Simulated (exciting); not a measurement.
# TiRh3 (Pm-3m) in exciting: reference runs

Aim: a first look at TiRh3 with PBEsol, on the cell as given.

All numbers are computed with exciting sodium; they aren't measurements. Logs are shortened: lines on timing, memory, paths and dates and some standing lists are left out, and cuts for length are marked.

## 1. Starting point

The structure is cubic, space group Pm-3m (No. 221). The conventional cell has a = 3.822 Å, b = 3.822 Å, c = 3.822 Å, α = 90.00°, β = 90.00°, γ = 90.00°. Around Rh (site symmetry 4/mmm) lie 8 Rh at 2.70 Å and 4 Ti at 2.70 Å. Ti (site symmetry m-3m) has 12 Rh at 2.70 Å as nearest neighbours.

## 2. Single point, PBEsol

input.xml

```xml
<input>
  <title>TiRh3</title>
  <structure speciespath="./" tshift="false">
    <crystal scale="1">
      <basevect>7.222533248320 0.000000000000 0.000000000000</basevect>
      <basevect>0.000000000000 7.222533248320 0.000000000000</basevect>
      <basevect>0.000000000000 0.000000000000 7.222533248320</basevect>
    </crystal>
    <species speciesfile="Rh.xml" rmt="2.3">
      <atom coord="0.500000000000 0.500000000000 0.000000000000"/>
      <atom coord="0.500000000000 0.000000000000 0.500000000000"/>
      <atom coord="0.000000000000 0.500000000000 0.500000000000"/>
    </species>
    <species speciesfile="Ti.xml" rmt="2">
      <atom coord="0.000000000000 0.000000000000 0.000000000000"/>
    </species>
  </structure>
  <groundstate do="fromscratch" ngridk="7 7 7" rgkmax="9" gmaxvr="14" lmaxapw="10" lmaxmat="10" lmaxvr="8" xctype="GGA_PBE_SOL" stype="Fermi Dirac" swidth="0.00183747" nempty="30" ValenceRelativity="iora*" epsengy="1e-05" epspot="1e-05" maxscl="60" tforce="true" outputlevel="normal"/>
  <properties>
    <chargedensityplot>
      <plot3d>
        <box grid="20 20 20">
          <origin coord="0 0 0"/>
          <point coord="1 0 0"/>
          <point coord="0 1 0"/>
          <point coord="0 0 1"/>
        </box>
      </plot3d>
    </chargedensityplot>
    <elfplot>
      <plot3d>
        <box grid="20 20 20">
          <origin coord="0 0 0"/>
          <point coord="1 0 0"/>
          <point coord="0 1 0"/>
          <point coord="0 0 1"/>
        </box>
      </plot3d>
    </elfplot>
    <exccplot>
      <plot3d>
        <box grid="20 20 20">
          <origin coord="0 0 0"/>
          <point coord="1 0 0"/>
          <point coord="0 1 0"/>
          <point coord="0 0 1"/>
        </box>
      </plot3d>
    </exccplot>
  </properties>
</input>
```

Potentials or basis: all-electron LAPW+lo, shipped species files, valence relativity iora*.

Started as:

```bash
$ OMP_NUM_THREADS=1 exciting_smp
```

INFO.OUT:

```text
================================================================================
EXCITING SODIUM started
[... 10 lines left out ...]

 Lattice vectors (cartesian) :
      7.2225332483      0.0000000000      0.0000000000
      0.0000000000      7.2225332483      0.0000000000
      0.0000000000      0.0000000000      7.2225332483

 Reciprocal lattice vectors (cartesian) :
      0.8699420399      0.0000000000      0.0000000000
      0.0000000000      0.8699420399      0.0000000000
      0.0000000000      0.0000000000      0.8699420399

 Unit cell volume                           :     376.7633495612
 Brillouin zone volume                      :       0.6583713987

 Species :    1 (Rh)
     parameters loaded from                 :    Rh.xml
     name                                   :    rhodium
     nuclear charge                         :     -45.00000000
     electronic charge                      :      45.00000000
     atomic mass                            :  187585.25100000
     muffin-tin radius                      :       2.30000000
     # of radial points in muffin-tin       :     400

     atomic positions (lattice) :
       1 :   0.50000000  0.50000000  0.00000000
       2 :   0.50000000  0.00000000  0.50000000
       3 :   0.00000000  0.50000000  0.50000000

 Species :    2 (Ti)
     parameters loaded from                 :    Ti.xml
     name                                   :    titanium
     nuclear charge                         :     -22.00000000
     electronic charge                      :      22.00000000
     atomic mass                            :   87256.20311000
     muffin-tin radius                      :       2.00000000
     # of radial points in muffin-tin       :     350

     atomic positions (lattice) :
       1 :   0.00000000  0.00000000  0.00000000

 Total number of atoms per unit cell        :       4

 Spin treatment                             :    spin-unpolarised

 Number of Bravais lattice symmetries       :      48
 Number of crystal symmetries               :      48

 k-point grid                               :       7    7    7
 Total number of k-points                   :      20
 k-point set is reduced with crystal symmetries

 R^MT_min * |G+k|_max (rgkmax)              :       9.00000000
 Species with R^MT_min                      :       2 (Ti)
 Maximum |G+k| for APW functions            :       4.50000000
 Maximum |G| for potential and density      :      14.00000000

 G-vector grid sizes                        :      36    36    36
 Total number of G-vectors                  :   17365

 Maximum angular momentum used for
     APW functions                          :      10
     computing H and O matrix elements      :      10
     potential and density                  :       8
     inner part of muffin-tin               :       2

 Total nuclear charge                       :    -157.00000000
 Total electronic charge                    :     157.00000000
 Total core charge                          :      94.00000000
 Total valence charge                       :      63.00000000

 Number of empty states                     :      30
 Total number of valence states             :      62

 Maximum Hamiltonian size                   :     640
 Maximum number of plane-waves              :     588
 Total number of local-orbitals             :      52

 Exchange-correlation type                  :      22
[... 23 lines left out ...]
+ SCF iteration number :    1                                                  +
++++++++++++++++++++++++++++++++++++++++++++++++++++++++++++++++++++++++++++++++
 Total energy                               :    -15153.87103570
 _______________________________________________________________
 Fermi energy                               :         0.47256646
 Kinetic energy                             :     15842.94356398
 Coulomb energy                             :    -30547.21243460
 Exchange energy                            :      -440.35081889
 Correlation energy                         :        -9.25134619

 DOS at Fermi energy (states/Ha/cell)       :        71.72138744

 Electron charges :
     core                                   :        94.00000000
     core leakage                           :         0.00000066
     valence                                :        63.00000000
     interstitial                           :         8.87810362
     charge in muffin-tin spheres :
                  atom     1    Rh          :        42.71974382
                  atom     2    Rh          :        42.71974382
                  atom     3    Rh          :        42.71974382
                  atom     4    Ti          :        19.96266492
     total charge in muffin-tins            :       148.12189638
     total charge                           :       157.00000000

++++++++++++++++++++++++++++++++++++++++++++++++++++++++++++++++++++++++++++++++
+ SCF iteration number :    2                                                  +
++++++++++++++++++++++++++++++++++++++++++++++++++++++++++++++++++++++++++++++++
 Total energy                               :    -15216.22698088
 _______________________________________________________________
 Fermi energy                               :         0.44231532
 Kinetic energy                             :     15804.65809782
 Coulomb energy                             :    -30569.68138285
 Exchange energy                            :      -441.94739856
 Correlation energy                         :        -9.25629729

 DOS at Fermi energy (states/Ha/cell)       :        60.04816365

 Electron charges :
     core                                   :        94.00000000
     core leakage                           :         0.00000062
     valence                                :        63.00000000
     interstitial                           :         7.59410175
     charge in muffin-tin spheres :
                  atom     1    Rh          :        43.57237990
                  atom     2    Rh          :        43.57237990
                  atom     3    Rh          :        43.57237990
                  atom     4    Ti          :        18.68875855
     total charge in muffin-tins            :       149.40589825
     total charge                           :       157.00000000
[... 440 lines left out ...]
++++++++++++++++++++++++++++++++++++++++++++++++++++++++++++++++++++++++++++++++
+ SCF iteration number :   17                                                  +
++++++++++++++++++++++++++++++++++++++++++++++++++++++++++++++++++++++++++++++++
 Total energy                               :    -15201.70170073
 _______________________________________________________________
 Fermi energy                               :         0.44736832
 Kinetic energy                             :     15815.17602329
 Coulomb energy                             :    -30565.90221258
 Exchange energy                            :      -441.72138255
 Correlation energy                         :        -9.25412889

 DOS at Fermi energy (states/Ha/cell)       :       107.40371852

 Electron charges :
     core                                   :        94.00000000
     core leakage                           :         0.00000062
     valence                                :        63.00000000
     interstitial                           :         7.80126720
     charge in muffin-tin spheres :
                  atom     1    Rh          :        43.23868417
                  atom     2    Rh          :        43.23868417
                  atom     3    Rh          :        43.23868417
                  atom     4    Ti          :        19.48268029
     total charge in muffin-tins            :       149.19873280
     total charge                           :       157.00000000

 RMS change in effective potential (target) :  0.115349E-07  ( 0.100000E-04)
 Absolute change in total energy   (target) :  0.369662E-05  ( 0.100000E-04)
 Charge distance                   (target) :  0.164298E-08  ( 0.100000E-04)
 Abs. change in max-nonIBS-force   (target) :   0.00000      ( 0.500000E-04)

++++++++++++++++++++++++++++++++++++++++++++++++++++++++++++++++++++++++++++++++
| Convergency criteria checked for the last 2 iterations                       +
| Convergence targets achieved. Performing final SCF iteration                 +
++++++++++++++++++++++++++++++++++++++++++++++++++++++++++++++++++++++++++++++++
 Total energy                               :    -15201.70170290
 _______________________________________________________________
 Fermi energy                               :         0.44736832
 Kinetic energy                             :     15815.17602209
 Coulomb energy                             :    -30565.90221349
 Exchange energy                            :      -441.72138261
 Correlation energy                         :        -9.25412889

 DOS at Fermi energy (states/Ha/cell)       :       107.40372415

 Electron charges :
     core                                   :        94.00000000
     core leakage                           :         0.00000062
     valence                                :        63.00000000
     interstitial                           :         7.80126716
     charge in muffin-tin spheres :
                  atom     1    Rh          :        43.23868420
                  atom     2    Rh          :        43.23868420
                  atom     3    Rh          :        43.23868420
                  atom     4    Ti          :        19.48268023
     total charge in muffin-tins            :       149.19873284
     total charge                           :       157.00000000

++++++++++++++++++++++++++++++++++++++++++++++++++++++++++++++++++++++++++++++++
+ Self-consistent loop stopped                                                 +
++++++++++++++++++++++++++++++++++++++++++++++++++++++++++++++++++++++++++++++++
 STATE.OUT is written

--------------------------------------------------------------------------------
- Writing atomic positions and forces                                          -
--------------------------------------------------------------------------------

 Atomic positions (lattice) :
 atom     1  Rh  :     0.50000000    0.50000000    0.00000000
 atom     2  Rh  :     0.50000000    0.00000000    0.50000000
 atom     3  Rh  :     0.00000000    0.50000000    0.50000000
 atom     4  Ti  :     0.00000000    0.00000000    0.00000000

 Total atomic forces including IBS (cartesian) :
 atom     1  Rh  :     0.00000000   -0.00000000    0.00000000
 atom     2  Rh  :     0.00000000    0.00000000    0.00000000
 atom     3  Rh  :    -0.00000000    0.00000000    0.00000000
 atom     4  Ti  :     0.00000000   -0.00000000    0.00000000

 Atomic force components including IBS (cartesian) :
 atom     1  Rh  :    -0.00000000   -0.00000000    0.00000000   HF force
                 :    -0.00000000   -0.00000000    0.00000000   core correction
                 :     0.00000000    0.00000000    0.00000000   IBS correction
 atom     2  Rh  :     0.00000000   -0.00000000    0.00000000   HF force
                 :     0.00000000   -0.00000000    0.00000000   core correction
                 :    -0.00000000    0.00000000    0.00000000   IBS correction
 atom     3  Rh  :    -0.00000000   -0.00000000    0.00000000   HF force
                 :    -0.00000000    0.00000000    0.00000000   core correction
                 :    -0.00000000   -0.00000000    0.00000000   IBS correction
 atom     4  Ti  :     0.00000000    0.00000000    0.00000000   HF force
                 :     0.00000000   -0.00000000    0.00000000   core correction
                 :     0.00000000    0.00000000    0.00000000   IBS correction

********************************************************************************
[... 7 lines left out ...]
| EXCITING SODIUM stopped                                                      =
================================================================================
```

Wall time 11 min (1 thread of Intel Xeon at 2.50GHz (Skylake/Cascade Lake), shared host); peak memory 0.2 GiB.

Results:

| Quantity | Value |
| --- | --- |
| Free energy | -413659.4099 eV |
| Band gap on the k mesh | none (metal or under the smearing width) |
| All electrons inside the program's atomic spheres | Rh 43.24; Ti 19.48 (radii Rh 2.3, Ti 2.0 bohr) |

Caveat: the log's total energy holds no entropy term; the free energy is that total less TS from the occupations.
